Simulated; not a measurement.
The cell is COD entry 2310577, as deposited and not checked against the literature; nothing was relaxed.

An input for ThSb2 and the output that it gave: DFT, PBE, all-electron LAPW, scalar-relativistic.

```yaml
crystal:
  lattice:
    - [4.353, 0.0, 0.0]
    - [0.0, 4.353, 0.0]
    - [0.0, 0.0, 9.172]
  atoms:
    - { symbol: Th, position: [0.0, 0.5, 0.275] }
    - { symbol: Th, position: [0.5, 0.0, 0.725] }
    - { symbol: Sb, position: [0.0, 0.0, 0.0] }
    - { symbol: Sb, position: [0.5, 0.5, 0.0] }
    - { symbol: Sb, position: [0.0, 0.5, 0.637] }
    - { symbol: Sb, position: [0.5, 0.0, 0.363] }
kpoints:
  mp_grid: { grid: [8, 8, 4] }
  band_path:
    path:
      - [0.0, 0.0, 0.0]
      - [0.0, 0.5, 0.0]
      - [0.5, 0.5, 0.0]
      - [0.0, 0.0, 0.0]
      - [0.0, 0.0, 0.5]
      - [0.0, 0.5, 0.5]
      - [0.5, 0.5, 0.5]
      - [0.0, 0.0, 0.5]
      - [0.0, 0.5, 0.0]
    npoints: 8
scf:
  occupations: { method: fermi_dirac, width: 0.05 }
hamiltonian:
  xc: pbe
  pseudopotentials: { kind: all_electron, lapw: { basis_error: 0.001 } }
output:
  forces: true
  stress: true
  eigenvalues: true
  fatbands: true
  populations: true
  dos: { projected: true, de: 0.2, e_range: [-14, 8] }
```

The log:

```
Th: projections on atomic orbitals take those of the free atom 1s2 2s2 2p6 3s2 3p6 3d10 4s2 4p6 4d10 4f14 5s2 5p6 5d10 5f0 6s2 6p6 6d2 7s2, of charge +0.00 (hamiltonian.pseudopotentials.projection_atoms)
Sb: projections on atomic orbitals take those of the free atom 1s2 2s2 2p6 3s2 3p6 3d10 4s2 4p6 4d10 5s2 5p3, of charge +0.00 (hamiltonian.pseudopotentials.projection_atoms)
LAPW: plane waves up to 7.204 Å⁻¹, error target 1.0e-3 eV per atom; small_component_spin mean_spin; Sb in spheres of 1.539 Å, 23 of its electrons in bands, Dirac shells []; Th in spheres of 1.539 Å, 30 of its electrons in bands, Dirac shells []
Engine: dft
Pseudopotentials: kind: all_electron
Pseudopotential: Th, LAPW, valence charge 30, Koelling and Harmon's equation, gaussian nucleus
Pseudopotential: Sb, LAPW, valence charge 23, Koelling and Harmon's equation, gaussian nucleus
Functional definition: PBE
  parameter kappa = 0.804
  parameter beta = 0.06672455060314922
  exchange = pbe_x(kappa = kappa, mu = beta*pi^2/3)
  correlation = pbe_c(beta = beta)
Crystal: 6 atoms, lattice volume = 173.797 Å³
Basis set: ecut = 197.748352653993 eV, 1065 PW (Γ), exchange–correlation at level 2
Bands: 92, of which v1, the nominal top of the filled ones, is band 76 counted from 1 (75 counted from 0)
Symmetry: 16 space group operations
Space group: P4/nmm (ITA 129), of the structure as read, at distance tolerance 5.6e-5 Å
k-points: 45 of 256
Non-local potential: Th, projectors of the file, none
Non-local potential: Sb, projectors of the file, none
Initial density: superposition of atomic densities (chi_scale 0.1, normalization cell, long waves kept (reshape's long-wave potential 0.27 eV rms))
Initial wavefunctions: plane waves of lowest kinetic energy (no species holds an atomic orbital)
Functional: x = pbe(κ = 0.804, μ = 0.2195149727645171), c = pbe(β = 0.06672455060314922)
iter 1 solved again at ethr=1.15e-3 eV; its pass at ethr=1.00e-1 eV (dr2=1.75e0 eV) is discarded
SCF iter   1: F=—  HF=-2144083.314610 eV  |F-HF|=—  |Δ(HF+E_count)|=         —  Δρ=1.68e-2  dr2=1.75e0  ethr=1.15e-3  ⟨swp⟩=2.1  Hψ=26512  notcnv=0
preconditioner: auto → Kerker (q_TF=auto, 2.668 Å⁻¹)  [metal: Δε(μ)=0.017 eV  Ē_g=5.756 eV  σ=0.050 eV  W_gap=0.08  n_scr=54 (ndim 8)  ℏωp=14.9 eV  f_vac=0.000  D(μ)=3.61/eV (n_scr^D=16)]
SCF iter   2: F=—  HF=-2144083.095098 eV  |F-HF|=—  |Δ(HF+E_count)|=   2.20e-1  Δρ=1.26e-2  dr2=7.83e-1  ethr=1.15e-3  ⟨swp⟩=2.4  Hψ=13304  notcnv=0
SCF iter   3: F=—  HF=-2144083.014908 eV  |F-HF|=—  |Δ(HF+E_count)|=   8.02e-2  Δρ=7.95e-3  dr2=3.48e-1  ethr=5.15e-4  ⟨swp⟩=2.0  Hψ=13244  notcnv=0
SCF iter   4: F=—  HF=-2144082.984960 eV  |F-HF|=—  |Δ(HF+E_count)|=   2.99e-2  Δρ=2.84e-3  dr2=5.35e-2  ethr=2.29e-4  ⟨swp⟩=2.0  Hψ=12299  notcnv=0
iter 5 solved again at ethr=2.47e-6 eV; its pass at ethr=3.52e-5 eV (dr2=3.75e-3 eV) is discarded
SCF iter   5: F=—  HF=-2144082.984941 eV  |F-HF|=—  |Δ(HF+E_count)|=         —  Δρ=8.79e-4  dr2=3.74e-3  ethr=2.47e-6  ⟨swp⟩=2.0  Hψ=21190  notcnv=0
the basis was enlarged: its passes take 575.9 KiB over the memory plan, 2 of 2 planned eigensolver slots
SCF iter   6: F=—  HF=-2144082.982286 eV  |F-HF|=—  |Δ(HF+E_count)|=   2.66e-3  Δρ=4.99e-4  dr2=1.12e-3  ethr=2.46e-6  ⟨swp⟩=2.0  Hψ=12575  notcnv=0
SCF iter   7: F=—  HF=-2144082.982399 eV  |F-HF|=—  |Δ(HF+E_count)|=   1.14e-4  Δρ=2.32e-4  dr2=1.50e-4  ethr=7.39e-7  ⟨swp⟩=2.0  Hψ=12575  notcnv=0
SCF iter   8: F=—  HF=-2144082.982377 eV  |F-HF|=—  |Δ(HF+E_count)|=   2.17e-5  Δρ=7.34e-5  dr2=3.31e-5  ethr=9.89e-8  ⟨swp⟩=3.0  Hψ=12716  notcnv=0
SCF iter   9: F=—  HF=-2144082.982378 eV  |F-HF|=—  |Δ(HF+E_count)|=   6.68e-7  Δρ=3.72e-5  dr2=5.82e-6  ethr=2.18e-8  ⟨swp⟩=2.8  Hψ=12638  notcnv=0
SCF iter  10: F=—  HF=-2144082.982378 eV  |F-HF|=—  |Δ(HF+E_count)|=   5.59e-8  Δρ=1.51e-5  dr2=1.51e-6  ethr=3.83e-9  ⟨swp⟩=2.0  Hψ=12575  notcnv=0
SCF iter  11: F=—  HF=-2144082.982378 eV  |F-HF|=—  |Δ(HF+E_count)|=   1.38e-7  Δρ=8.44e-6  dr2=3.05e-7  ethr=9.94e-10  ⟨swp⟩=2.1  Hψ=12584  notcnv=0
SCF iter  12: F=-2144082.982378 eV  HF=-2144082.982378 eV  |F-HF|=9.31e-10  |Δ(HF+E_count)|=   3.57e-7  Δρ=2.78e-6  dr2=1.63e-8  ethr=2.01e-10  ⟨swp⟩=2.9  Hψ=12669  notcnv=0
SCF 1 converged in 12 iterations: F = -2144082.982378 eV  dr2 = 1.63e-8
NSCF: frozen V_eff on 65 k-points
SCF converged after 12 iterations
Free energy (F): -2144082.982378 eV
Harris-Foulkes:  -2144082.982378 eV  (|F-HF|=9.31e-10)
Internal energy: -2144082.960896 eV  (E = F + TS)
E sigma→0 (E₀):  -2144082.971637 eV
Entropy (-TS):   -0.021482 eV (-3.580 meV/atom)
Fermi energy:    16.405747 eV
--- Per-component energies (eV) ---
  E_band       = -7570.474240
  E_kinetic    = 2461266.852345
  E_xc         = -43456.039438
  E_electrostatic = -4561893.773803  (all electrons and nuclei)
  E_smearing   = -0.021482  (= −TS)
  E_closure    = 0.000000  (closes the sum)
  E_atoms      = -2144047.423211  (free atoms, spherical and without spin; not in F)
  Σ components = -2144082.982378   (vs F -2144082.982378, Δ=0.00e0)
  Basis errors (estimates in eV, not in F): energy 3.7e-4 per atom: plane waves 3.2e-4 (1.7e-4 summed), levels above the bands 4.0e-28, relativity 2.1e-8, radial functions 4.5e-5, core shells 3.5e-7; eigenvalues (radial functions only) 9.0e-7; not estimated: angular momenta, meshes, grids; target (lapw.basis_error) 1.0e-3; muffin-tin radii Sb 1.539 Å, Th 1.539 Å
--- Forces (eV/Å), atoms counted from 1 ---
  atom   1  Th     0.00000000     0.00000000     0.04616068
  atom   2  Th     0.00000000     0.00000000    -0.04616068
  atom   3  Sb     0.00000000     0.00000000    -0.00000000
  atom   4  Sb     0.00000000     0.00000000     0.00000000
  atom   5  Sb     0.00000000     0.00000000    -0.19061387
  atom   6  Sb     0.00000000     0.00000000     0.19061387
  max |Σ_I F_I| component: 2.78e-17 eV/Å
--- Stress (GPa, compression-positive) ---
        3.304633       0.000000       0.000000
        0.000000       3.304633       0.000000
        0.000000       0.000000       0.774292
  P = ⅓ Tr σ = 2.4612 GPa (24.612 kbar)
--- Band table (eV; the first three rows and the last of 45) ---
  k-point 0: bands = ["-259.2560", "-259.2560", "-167.0481", "-167.0481", "-167.0481", "-167.0481", "-167.0386", "-167.0386", "-127.5762", "-127.5760", "-126.7079", "-126.7079", "-80.5835", "-80.5835", "-80.5803", "-80.5803", "-80.4769", "-80.4765", "-79.7034", "-79.7034", "-79.6639", "-79.6639", "-79.6639", "-79.6639", "-67.6575", "-67.6575", "-67.6415", "-67.6415", "-67.6415", "-67.6415", "-67.6361", "-67.6361", "-67.6334", "-67.6334", "-23.1185", "-23.1173", "-12.5615", "-12.4829", "-12.3700", "-12.3640", "-12.3640", "-12.3551", "-12.3116", "-12.3116", "-12.2914", "-12.2560", "-11.5301", "-11.5252", "-11.5082", "-11.5082", "-11.5079", "-11.5023", "-11.5010", "-11.5010", "-11.4761", "-11.4726", "-1.3128", "-1.1204", "-1.0113", "-1.0113", "-0.9871", "-0.9871", "4.9046", "7.3372", "7.6962", "10.1726", "12.7397", "13.0628", "13.0628", "13.5826", "14.7376", "15.3551", "15.3551", "16.2007", "16.3856", "16.3856", "16.9844", "17.8936", "18.0103", "18.0103", "18.2627", "18.2987", "18.3609", "18.3609", "18.4707", "18.6695", "18.7110", "18.7764", "18.9389", "18.9506", "18.9506", "19.3270"]
  k-point 1: bands = ["-259.2560", "-259.2560", "-167.0481", "-167.0481", "-167.0481", "-167.0481", "-167.0386", "-167.0386", "-127.5762", "-127.5760", "-126.7079", "-126.7079", "-80.5835", "-80.5835", "-80.5803", "-80.5803", "-80.4769", "-80.4765", "-79.7034", "-79.7034", "-79.6639", "-79.6639", "-79.6639", "-79.6639", "-67.6575", "-67.6575", "-67.6415", "-67.6415", "-67.6415", "-67.6415", "-67.6361", "-67.6361", "-67.6334", "-67.6334", "-23.1184", "-23.1174", "-12.5615", "-12.4829", "-12.3700", "-12.3640", "-12.3640", "-12.3551", "-12.3116", "-12.3116", "-12.2914", "-12.2560", "-11.5301", "-11.5252", "-11.5081", "-11.5081", "-11.5079", "-11.5023", "-11.5010", "-11.5010", "-11.4761", "-11.4726", "-1.2862", "-1.1500", "-1.0082", "-1.0082", "-0.9902", "-0.9902", "4.9655", "7.0734", "7.8716", "10.1731", "12.7116", "13.0707", "13.0707", "13.9182", "14.6852", "15.3005", "15.3005", "16.3994", "16.4359", "16.4359", "16.5613", "17.6677", "17.8691", "18.0378", "18.0378", "18.3194", "18.3194", "18.4709", "18.6576", "18.6596", "18.7636", "18.8030", "18.9211", "18.9378", "18.9378", "19.4752"]
  k-point 2: bands = ["-259.2560", "-259.2560", "-167.0481", "-167.0481", "-167.0481", "-167.0481", "-167.0386", "-167.0386", "-127.5762", "-127.5760", "-126.7079", "-126.7079", "-80.5835", "-80.5835", "-80.5803", "-80.5803", "-80.4769", "-80.4765", "-79.7034", "-79.7034", "-79.6639", "-79.6639", "-79.6639", "-79.6639", "-67.6575", "-67.6575", "-67.6415", "-67.6415", "-67.6415", "-67.6415", "-67.6361", "-67.6361", "-67.6334", "-67.6334", "-23.1183", "-23.1176", "-12.5615", "-12.4829", "-12.3700", "-12.3640", "-12.3640", "-12.3551", "-12.3116", "-12.3116", "-12.2914", "-12.2560", "-11.5301", "-11.5252", "-11.5081", "-11.5081", "-11.5079", "-11.5023", "-11.5010", "-11.5010", "-11.4761", "-11.4726", "-1.2245", "-1.2146", "-1.0033", "-1.0033", "-0.9952", "-0.9952", "5.0331", "6.8823", "7.9686", "10.1736", "12.6788", "13.0787", "13.0787", "14.4764", "14.6388", "15.2499", "15.2499", "15.7698", "16.4835", "16.4835", "16.6749", "17.3719", "18.0557", "18.0557", "18.0621", "18.2860", "18.2860", "18.4710", "18.6518", "18.7046", "18.8031", "18.8387", "18.8920", "18.9292", "18.9292", "19.6811"]
  k-point 44: bands = ["-259.2560", "-259.2560", "-167.0481", "-167.0481", "-167.0481", "-167.0481", "-167.0386", "-167.0386", "-127.5761", "-127.5761", "-126.7079", "-126.7079", "-80.5837", "-80.5837", "-80.5801", "-80.5801", "-80.4767", "-80.4767", "-79.7034", "-79.7034", "-79.6639", "-79.6639", "-79.6639", "-79.6639", "-67.6575", "-67.6575", "-67.6415", "-67.6415", "-67.6415", "-67.6415", "-67.6361", "-67.6361", "-67.6334", "-67.6334", "-23.1058", "-23.1058", "-12.4659", "-12.4659", "-12.4200", "-12.4200", "-12.3704", "-12.3704", "-12.3065", "-12.3065", "-12.2683", "-12.2683", "-11.5260", "-11.5260", "-11.5105", "-11.5105", "-11.5036", "-11.5036", "-11.5013", "-11.5013", "-11.4673", "-11.4673", "-1.2487", "-1.2487", "-1.2392", "-1.2392", "-1.1028", "-1.1028", "7.5053", "7.5053", "7.8569", "7.8569", "11.1363", "11.1363", "13.5832", "13.5832", "14.5222", "14.5222", "15.3851", "15.3851", "15.8600", "15.8600", "18.0909", "18.0909", "18.1850", "18.1850", "18.4687", "18.4687", "18.6235", "18.6235", "18.7182", "18.7182", "18.7211", "18.7211", "18.8646", "18.8646", "19.9652", "19.9652"]
--- Löwdin populations: 6 sites ---
  site symbol       q [e]
     0     Th     89.8990
     1     Th     89.8990
     2     Sb     50.9146
     3     Sb     50.9146
     4     Sb     51.1111
     5     Sb     51.1111
  spilling = 0.000392 (of n_electrons = 384.000000)
```

The run behind this (6 atoms in its input) took 3 min of wall time on 2 threads (processor not recorded). The program was a development build.
